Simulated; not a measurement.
ZrO2:

```
Zr O
1.0
     5.42060    0.00000    0.00000
    -1.93807    5.06841    0.00000
    -1.70992   -2.48582    4.88659
Zr O
3 6
Cartesian
  2.7103 0.0000 0.0000
  1.2618 2.8994 2.4417
  0.5109 -0.3168 2.4449
  -0.2266 3.6168 1.1261
  4.1879 -0.5494 1.3953
  0.0888 1.3992 3.4798
  -2.4152 3.1320 3.4912
  1.6838 1.1833 1.4068
  1.9992 -1.0342 3.7605
```

The cell comes from a database or a generator and needn't be the stable form of this composition.

Program: an electronic-structure code. Alike in all runs: task band structure; potentials or basis built-in PAW; no spin polarisation; cell as given; k mesh 6 × 6 × 6; cutoff (eV) 420; smearing fermi-dirac 0.05 eV.

Problem. Order these runs on this cell by their band gap on the k mesh, lowest first.
A. level PBE+U; U Zr d U = 8 eV; hubbard projectors ortho-atomic (the default); double counting fll (the default)
B. level PBE+U; U Zr d U = 4 eV; hubbard projectors ortho-atomic (the default); double counting fll (the default)
C. level PBE+U; U Zr d U = 2 eV; hubbard projectors ortho-atomic (the default); double counting fll (the default)
D. level PBE+U; U Zr d U = 1 eV; hubbard projectors ortho-atomic (the default); double counting fll (the default)
E. level PBE

Solution. E (4.07 eV), D (4.23 eV), C (4.41 eV), B (4.79 eV), A (5.16 eV).

Wall-clock times with 9 atoms in the input: PBE band structure, 16 s; PBE+U band structure (4 runs), 17 to 19 s each. They ran on 4 threads of Arm Neoverse V2. Launch command: `dft run input.yaml --threads 4 --pin off --max-ram 11264MiB --backend cpu --events-out ev --progress --plain --runs-dir out`. This isn't a like-for-like benchmark. The hosts were shared, so the times are rough. The program was a development build.
